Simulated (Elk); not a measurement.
# Band structure of MnSe

```
Mn Se
1.0
     0.00000    2.96054    2.96054
     2.96054    0.00000    2.96054
     2.96054    2.96054    0.00000
Mn Se
1 1
Direct
  0.00000 0.00000 0.00000
  0.75000 0.75000 0.75000
```

Atoms are numbered in the order listed.

Structure from Materials Project entry mp-2293 (possibly hypothetical), not relaxed further.

Runs of this kind can end on a higher state of the open shell or of the magnetic order, so this needn't be the ground state of the method.

Computed with DFT, PBE, all-electron APW+lo, Dirac cores, scalar-relativistic bands (Elk 11.2.3 with local patches).

Settings: a Γ-centred 8×8×8 k mesh, Fermi–Dirac smearing of 0.0272 eV, R·Kmax = 8 on the mean sphere radius, lmax = 10, spin-polarised from start moments Mn1 up, ending with a cell moment of 4.98 μB; no run of a second program bears this one out, and levels, gaps and moments can depend on Elk's basis and start.

Points in fractions of the reciprocal vectors of this cell: Γ (0, 0, 0), X (-0.5, -0.5, 0), U (-0.375, -0.375, 0.25), K (-0.375, 0, 0.375), L (0, 0, 0.5), W (-0.5, -0.25, 0.25). The path joins them by straight lines in the order Γ–X–U–K–Γ–L–W–X; legs that retrace an earlier one aren't tabulated. Energies are in eV from the Fermi level.

Q: Metal or insulator at this level of theory?

A: No gap opens: metallic or semimetallic.

Q: Tabulate bands 15 to 21 of the spin-up channel, counted from the lowest band of the run, along the path.

A: 
```tsv
k (1/Å)	point	band 15	band 16	band 17	band 18	band 19	band 20	band 21
0.00	Γ	-3.40	0.09	0.09	0.09	0.45	5.29	5.29
0.10		-3.40	-0.23	0.03	0.03	0.83	5.19	5.38
0.20		-3.39	-0.64	-0.15	-0.15	1.37	4.92	5.62
0.30		-3.37	-1.00	-0.42	-0.42	1.93	4.57	6.00
0.40		-3.35	-1.34	-0.73	-0.73	2.43	4.23	6.46
0.51		-3.34	-1.65	-1.06	-1.06	2.76	4.00	7.01
0.61		-3.32	-1.96	-1.38	-1.38	2.81	3.92	7.13
0.71		-3.30	-2.25	-1.68	-1.68	2.69	3.88	7.44
0.81		-3.28	-2.53	-1.94	-1.94	2.54	3.82	7.95
0.91		-3.27	-2.78	-2.13	-2.13	2.43	3.75	8.48
1.01		-3.26	-2.95	-2.23	-2.23	2.37	3.71	8.83
1.06	X	-3.26	-2.97	-2.25	-2.25	2.37	3.71	8.88
1.11		-3.26	-2.99	-2.26	-2.24	2.39	3.73	8.85
1.20		-3.27	-3.06	-2.33	-2.17	2.57	3.90	8.62
1.30		-3.29	-3.12	-2.41	-2.05	2.82	4.26	8.27
1.39		-3.32	-3.07	-2.48	-1.88	3.07	4.76	7.93
1.44	U	-3.33	-3.03	-2.51	-1.78	3.19	5.00	7.77
1.49		-3.33	-3.02	-2.52	-1.76	3.26	5.07	7.59
1.59		-3.33	-3.00	-2.54	-1.77	3.60	5.16	6.78
1.69		-3.31	-2.99	-2.56	-1.80	4.13	5.03	6.19
1.79		-3.30	-2.99	-2.57	-1.81	4.41	4.83	6.08
1.89		-3.32	-2.99	-2.55	-1.78	3.85	5.14	6.43
1.99		-3.33	-3.01	-2.53	-1.76	3.40	5.13	7.19
2.09	K	-3.33	-3.03	-2.51	-1.78	3.19	5.00	7.77
2.19		-3.36	-2.93	-2.53	-1.54	3.44	5.32	7.31
2.29		-3.39	-2.84	-2.47	-1.29	3.65	5.26	6.74
2.39		-3.36	-2.74	-2.30	-1.03	3.76	5.11	6.22
2.50		-3.32	-2.56	-2.03	-0.78	3.61	5.15	5.79
2.60		-3.33	-2.30	-1.69	-0.54	3.25	5.31	5.54
2.70		-3.35	-1.98	-1.28	-0.34	2.78	5.18	5.72
2.80		-3.37	-1.61	-0.87	-0.18	2.30	5.07	5.75
2.90		-3.39	-1.20	-0.48	-0.05	1.80	5.06	5.56
3.01		-3.40	-0.75	-0.17	0.03	1.31	5.14	5.42
3.11		-3.40	-0.27	0.02	0.08	0.81	5.24	5.32
3.21	Γ	-3.40	0.09	0.09	0.09	0.45	5.29	5.29
3.31		-3.40	-0.26	0.06	0.06	0.78	5.26	5.34
3.41		-3.40	-0.74	-0.02	-0.02	1.22	5.21	5.46
3.50		-3.41	-1.23	-0.14	-0.14	1.61	5.21	5.62
3.60		-3.40	-1.70	-0.29	-0.29	1.92	5.32	5.77
3.70		-3.40	-2.14	-0.45	-0.45	2.12	5.57	5.86
3.79		-3.38	-2.51	-0.60	-0.60	2.23	5.87	5.87
3.89		-3.36	-2.82	-0.73	-0.73	2.28	5.84	5.84
3.99		-3.34	-3.03	-0.82	-0.82	2.29	5.80	5.80
4.08		-3.33	-3.14	-0.87	-0.87	2.30	5.77	5.78
4.13	L	-3.32	-3.15	-0.88	-0.88	2.30	5.77	5.77
4.18		-3.32	-3.15	-0.91	-0.89	2.34	5.71	5.79
4.28		-3.33	-3.15	-1.15	-0.96	2.65	5.37	5.96
4.38		-3.33	-3.13	-1.51	-1.11	3.13	5.01	6.25
4.48		-3.33	-3.10	-1.89	-1.32	3.67	4.74	6.43
4.58		-3.32	-3.05	-2.23	-1.56	4.19	4.57	6.31
4.68		-3.31	-3.00	-2.53	-1.79	4.47	4.72	6.09
4.78		-3.26	-2.95	-2.80	-1.95	4.47	5.13	5.93
4.88	W	-3.17	-2.98	-2.92	-2.01	4.47	5.30	5.91
4.98		-3.17	-3.09	-2.80	-2.02	4.11	5.08	6.34
5.07		-3.19	-3.15	-2.64	-2.06	3.53	4.64	7.18
5.17		-3.26	-3.12	-2.47	-2.12	3.00	4.22	8.13
5.27		-3.28	-3.05	-2.34	-2.18	2.60	3.90	8.60
5.36		-3.26	-2.99	-2.26	-2.24	2.39	3.73	8.85
5.41	X	-3.26	-2.97	-2.25	-2.25	2.37	3.71	8.88
```

The Elk run behind this (2 atoms in its input) took 3.5 min on one thread of Arm Neoverse V1. The command was `OMP_NUM_THREADS=1 elk`. The host was shared with other jobs, which can slow a run.
